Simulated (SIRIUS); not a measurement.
The system is Ac.

```xyz
1
Lattice="0.0000 2.6555 2.6555 2.6555 0.0000 2.6555 2.6555 2.6555 0.0000" Properties=species:S:1:pos:R:3 pbc="T T T"
Ac    0.0000    0.0000    0.0000
```

* Program: SIRIUS 7.10.0
* Task: relaxation of cell and atoms
* Functional: BLYP
* Potentials or basis: in-house norm-conserving actinide files, PBE (scalar relativistic)
* Cutoff: 871 eV
* Density cutoff: 3483 eV
* k mesh: 5 × 5 × 5
* Occupations: fermi-dirac, width 0.05 eV
* Spin: no spin polarisation

At the start: pressure 10.3 GPa; volume 37.45 Å³/atom.

Question: Where does the relaxation end?

Answer: Over 5 steps the energy falls by 322.3 meV/atom and the volume is 49.84 Å³/atom (+33.1 %); space group Fm-3m (No. 225, to 0.05 Å).

The path:
```
step  energy change (eV)  largest force (eV/Å)  pressure (GPa)  volume (Å³)
   1              0.0000                0.0000           10.28        37.45
   2             -0.1964                0.0000            5.49        41.51
   3             -0.3182                0.0000            0.78        48.20
   4             -0.3222                0.0000            0.09        49.65
   5             -0.3223                0.0000            0.01        49.84
```

Final structure:
```xyz
1
Lattice="0.0000 2.9208 2.9208 2.9208 0.0000 2.9208 2.9208 2.9208 0.0000" Properties=species:S:1:pos:R:3 pbc="T T T"
Ac    0.0000    0.0000    0.0000
```

Caveat: the k mesh is coarse (spacing up to 0.41 Å⁻¹), so the values aren't converged; the volume moved by over 15 %; the potentials were made for another functional, which shifts forces and pressure.

The BLYP cell relaxation behind this needed 2.5 min of wall time on one thread of Arm Neoverse N1. The host was shared, so the time is rough.
